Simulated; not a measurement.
The system is SrMn2P2.

```
Sr Mn P
1.0
     3.85173    0.00000    0.00000
    -1.92586    3.33569    0.00000
     0.00000    0.00000    7.12575
Sr Mn P
1 2 2
Direct
  0.00000 0.00000 0.00000
  0.33333 0.66667 0.61223
  0.66667 0.33333 0.38777
  0.33333 0.66667 0.29406
  0.66667 0.33333 0.70594
```

The cell is a database's computed one.

| Item | Value |
| --- | --- |
| Program | unnamed code |
| Task | relaxation of cell and atoms |
| Functional | RPBE |
| Dispersion | D4 |
| Potentials or basis | built-in PAW |
| Cutoff | 420 eV (not typed: the program's choice for these potentials) |
| k mesh | 8 × 8 × 4 |
| Occupations | fermi-dirac, width 0.05 eV |
| Spin | collinear spin, ferromagnetic start |
| Starting moments | [0.0, 4.0, 4.0, 0.0, 0.0] μB |

At the start: volume 18.31 Å³/atom.

Q: Where does the relaxation end?

A: It ends after 5 steps and the volume is 17.69 Å³/atom (-3.4 %); space group P-3m1 (No. 164, to 0.05 Å); moment 4.06 μB per cell.

The path:
| step | energy change (eV) | largest force (eV/Å) | volume (Å³) |
| --- | --- | --- | --- |
| 1 | 0.0000 | 0.0518 | 91.55 |
| 2 | -0.0212 | 0.1635 | 89.04 |
| 3 | -0.0294 | 0.0175 | 88.31 |
| 4 | -0.0295 | 0.0039 | 88.43 |
| 5 | -0.0289 | 0.0039 | 88.43 |

Final structure:
```cif
data_structure
_symmetry_space_group_name_H-M 'P 1'
_symmetry_Int_Tables_number 1
_cell_length_a 3.7901
_cell_length_b 3.7901
_cell_length_c 7.1086
_cell_angle_alpha 90.000
_cell_angle_beta 90.000
_cell_angle_gamma 120.000
_cell_volume 88.43
loop_
_atom_site_label
_atom_site_type_symbol
_atom_site_fract_x
_atom_site_fract_y
_atom_site_fract_z
_atom_site_occupancy
Sr1 Sr 0.00000 0.00000 0.00000 1
Mn1 Mn 0.33333 0.66667 0.61064 1
Mn2 Mn 0.66667 0.33333 0.38936 1
P1 P 0.33333 0.66667 0.29301 1
P2 P 0.66667 0.33333 0.70699 1
```

Caveat: the plane-wave basis is chosen anew once the cell has moved, so the energies of steps on either side of that aren't comparable; only a ferromagnetic start was run, and an antiferromagnetic order may lie lower in energy; pairwise dispersion overbinds metals, which lowers pressure and volume; the PAW data sets come from PBE, with cores solved anew for the run's functional, which leaves a small shift of forces and pressure.

The RPBE+D4 cell relaxation behind this (5 atoms in its input) needed 50 s of wall time on 2 threads of Arm Neoverse V1, with a peak memory of 0.48 GiB. Command: `dft run input.yaml --threads 2 --pin off --max-ram 5120MiB --backend cpu --events-out ev --progress --plain --runs-dir out`. The host was shared, and the program was a development build.
